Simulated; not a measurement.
AgAu: the effect of functional

Crystal: AgAu.

```
Au Ag
1.0
     2.91547    0.00000    0.00000
    -1.45773    2.52487    0.00000
     0.00000    0.00000    4.66538
Au Ag
1 1
Direct
  0.66667 0.33333 0.00000
  0.00000 0.00000 0.50000
```

The cell comes from a database or a generator and needn't be the stable form of this composition.

The cell isn't the ideal one: volume scaled by 0.98.

Alike in all runs:

| Quantity | Value |
| --- | --- |
| Program | unnamed code |
| Task | single point |
| Potentials or basis | built-in PAW |
| k mesh | 10 × 10 × 6 |
| Occupations | fermi-dirac, width 0.05 eV |
| Spin | no spin polarisation |

```csv
functional,cutoff,pressure (GPa)
LDA,420 eV (not typed: the program's choice for these potentials),?
PBEsol,420 eV (not typed: the program's choice for these potentials),-2.4
r2SCAN,500 eV (not typed: the program's choice for these potentials),2.3
```

Q: What does the run with functional LDA give?

A: Pressure -7.1 GPa.

Caveats: the PAW data sets come from PBE, with cores solved anew for the run's functional, which leaves a small shift of forces and pressure.

Wall-clock times with 2 atoms in the input: PBEsol single point, 2.8 s; LDA single point, 4.4 s; r2SCAN single point, 8.3 s. They ran on one thread of Intel Xeon at 2.3 GHz. Each time covers all that its run computed. The hosts were shared, and the program was a development build.
